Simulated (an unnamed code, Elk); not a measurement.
## Code against code: Lu (P6_3/mmc)

```
Lu
1.0
     3.50310    0.00000    0.00000
    -1.75155    3.03377    0.00000
     0.00000    0.00000    5.55090
Lu
2
Direct
  0.33333 0.66667 0.25000
  0.66667 0.33333 0.75000
```

Cell and positions are as listed in the database, not relaxed. Both programs use PBEsol, scalar-relativistic bands, a 10×10×6 mesh for the density and a 16×16×8 mesh for the levels. Elk 11.2.3 with local patches: APW+lo, RKmax 7.5, extra and conduction local orbitals on the fine mesh. The unnamed code: LAPW with a basis error target of 1 meV/atom.

Problem. How do the interband spectra along x compare, as means of ε₂ over windows of 3 eV (independent particles; Gaussian lines of σ = 0.15 eV in the unnamed code, Lorentzian lines of half width 0.11 eV in Elk)?

Solution. 

```json
{"window (eV)": "3 to 6", "Elk": "5.24", "unnamed code": "5.10", "unnamed code/Elk": "0.97"}
{"window (eV)": "6 to 9", "Elk": "3.71", "unnamed code": "3.78", "unnamed code/Elk": "1.02"}
{"window (eV)": "9 to 12", "Elk": "0.98", "unnamed code": "0.92", "unnamed code/Elk": "0.94"}
{"window (eV)": "12 to 15", "Elk": "0.28", "unnamed code": "0.25", "unnamed code/Elk": "0.89"}
{"window (eV)": "15 to 18", "Elk": "0.18", "unnamed code": "0.17", "unnamed code/Elk": "0.92"}
{"window (eV)": "18 to 21", "Elk": "0.14", "unnamed code": "0.13", "unnamed code/Elk": "0.93"}
{"window (eV)": "21 to 24", "Elk": "0.12", "unnamed code": "0.11", "unnamed code/Elk": "0.89"}
{"window (eV)": "24 to 27", "Elk": "0.28", "unnamed code": "0.24", "unnamed code/Elk": "0.86"}
```

Lorentzian tails move some weight between windows, most of all next to a gap or a strong peak.

Problem. And the Drude plasma energy along x?

Solution. Elk's sum at the mesh points (smearing 0.11 eV) gives 3.23 eV, the unnamed code's at the mesh points (smearing 0.027 eV) 3.22 eV, and a sum over the unnamed code's slopes with each state quadratic over its cell 3.41 eV. Sums at mesh points hang on mesh and smearing, so their spread is mostly sampling and not basis.

Caveats: large density of states at the Fermi level, a magnetic or distorted state may lie lower; these sums move with the mesh, by several per cent and more for small sheets.

Wall time with 2 atoms in the input: PBEsol band structure in the unnamed code, 2.1 min, on one thread of Intel Xeon 6975P-C (Granite Rapids). Time covers all that its run computed. The hosts were shared, so the times are rough. The unnamed code was a development build.
